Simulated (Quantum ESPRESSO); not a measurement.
LaS:

```
La S
1.0
     0.00000    2.92700    2.92700
     2.92700    0.00000    2.92700
     2.92700    2.92700    0.00000
La S
1 1
Cartesian
  0.0000 0.0000 0.0000
  2.9270 2.9270 2.9270
```

Base run:

* Program: Quantum ESPRESSO 7.5
* Functional: LDA
* Potentials or basis: GBRV 1.5 LDA
* Cutoff: 612 eV
* Density cutoff: 4898 eV
* k mesh: 8 × 8 × 8
* Occupations: fermi-dirac, width 0.05 eV
* Spin: no spin polarisation

Its results: band gap on the k mesh none (metal or under the smearing width); pressure -3.8 GPa.

**Question.** The run is repeated on the same cell with these changes: functional from LDA to PBEsol; potentials or basis from GBRV 1.5 LDA to GBRV 1.5 PBEsol. What comes out?

**Answer.** Band gap on the k mesh none (metal or under the smearing width); pressure -2.1 GPa.

Caveats: some levels on the path didn't converge (some runs); spin-orbit coupling is left out, which moves the levels of the heavy elements (some runs).

Wall time of the runs with 2 atoms in the input: PBEsol single point, 23 s; LDA band structure, 66 s. They ran on 2 MPI ranks of Arm Neoverse V2. The times give a sense of scale, and aren't a controlled comparison. The hosts were shared with other jobs.
